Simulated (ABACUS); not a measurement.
The system is SmAs.

```xyz
2
Lattice="0.0000 2.9605 2.9605 2.9605 0.0000 2.9605 2.9605 2.9605 0.0000" Properties=species:S:1:pos:R:3 pbc="T T T"
Sm    0.0000    0.0000    0.0000
As    2.9605    2.9605    2.9605
```

```yaml
Program: ABACUS 3.10.1
Task: single point
Functional: PBE
Potentials_or_basis: PseudoDojo NC SR 0.4.1 PBE standard, lanthanides 3+ (f in core)
Cutoff: 1143 eV
Density_cutoff: 4572 eV
Basis: plane waves
k_mesh: 8 × 8 × 8
Occupations: fermi-dirac, width 0.05 eV
Spin: collinear spin, ferromagnetic start
Starting_moments: "[1.0, 1.0] μB"
```

On this cell: largest force zero by symmetry; net moment 0.00 μB per cell; band gap on the k mesh none (metal or under the smearing width).

The same run follows on a disturbed copy (atoms moved at random, drawn with an rms of 0.05 Å):

```xyz
2
Lattice="0.0000 2.9605 2.9605 2.9605 0.0000 2.9605 2.9605 2.9605 0.0000" Properties=species:S:1:pos:R:3 pbc="T T T"
Sm   -0.0350    0.0577    0.0437
As    2.9397    2.9313    2.9575
```

What does the disturbed cell give?

The energy (extrapolated to zero smearing) moves by +11.7 meV/atom; largest force 0.450 eV/Å; net moment 0.00 μB per cell; band gap on the k mesh none (metal or under the smearing width).

Forces on the atoms (eV/Å):
```
Sm   0.064 -0.393 -0.210
As  -0.064  0.393  0.210
```

Caveats: the magnetic or orbital state may not be the lowest; all typed moments are zero, and the program then starts from 1 μB on every atom; spin-orbit coupling is left out, which moves the levels of the heavy elements; the 4f electrons are frozen in the core as for a trivalent ion, so they carry no moment and show no levels.

Cost: of two timed runs behind this (PBE single point; inputs of 2 atoms), the shorter took 14 s of wall time and the longer 1.8 min, on 4 MPI ranks of AMD EPYC 9R45 (Zen 5). Launch command: `OMP_NUM_THREADS=1 mpirun -np 4 abacus > log`. The hosts were shared, so the times are rough.
